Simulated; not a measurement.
**MnSe under changes of volume**

One of the cells (24.642 Å³/atom); the others are scaled copies at fixed shape and fractional positions:

```
Se Mn
1.0
     0.00000    2.91000    2.91000
     2.91000    0.00000    2.91000
     2.91000    2.91000    0.00000
Se Mn
1 1
Direct
  0.75000 0.75000 0.75000
  0.00000 0.00000 0.00000
```

```yaml
Program: an electronic-structure code
Functional: PBE
Potentials_or_basis: all-electron LAPW, scalar-relativistic
Cutoff: 309 eV (chosen from the basis error)
Basis_error_allowed: 0.0005 eV/atom
k_mesh: 8 × 8 × 8
Occupations: fermi-dirac, width 0.05 eV
Spin: collinear spin, ferromagnetic start
Starting_moments: "[0.0, 4.0] μB"
```

| volume (Å³/atom) | energy over the lowest point (meV/atom) | pressure (GPa) | moment (μB per cell) |
| --- | --- | --- | --- |
| 23.164 | ? | ? | ? |
| 23.656 | 35.90 | 4.8 | 4.81 |
| 24.149 | 22.36 | 3.7 | 4.86 |
| 24.642 | 12.46 | 2.6 | 4.89 |
| 25.135 | 5.83 | 1.7 | 4.92 |
| 25.628 | 1.63 | 0.8 | 4.95 |
| 26.121 | 0.00 | -0.1 | 4.98 |

Problem. What does the run at 23.164 Å³/atom give?

Solution. Energy over the lowest point 52.59 meV/atom; pressure 5.8 GPa; moment 4.74 μB per cell.

Worked out: A Birch-Murnaghan fit of order 3 (a polynomial in V^(-2/3)) to the other rows has its minimum at 26.30 Å³/atom, just outside them, with B0 = V·E''(V) = 32 GPa and B' = 7.4. It gives 53.59 meV/atom at 23.164 Å³/atom, against the run's 52.59, and -dE/dV = 6.5 GPa, against 5.8. A parabola through the other rows of the moment, of slope 0.092 μB per Å³/atom there, extrapolates to 4.77 μB, against the run's 4.74.

Energies are extrapolated to zero smearing.

Caveats: a cell with one magnetic atom can't hold antiferromagnetic order, which such compounds often take.

Cost: 7 timed runs behind this (PBE single point; inputs of 2 atoms) took 25 to 33 s of wall time each (median 27 s), on 2 threads of Intel Xeon Platinum 8259CL (Skylake/Cascade Lake). Launch command: `dft run input.yaml --threads 2 --pin off --max-ram 5120MiB --backend cpu --events-out ev --progress --plain --runs-dir out`. The hosts were shared with other jobs. The program was a development build.
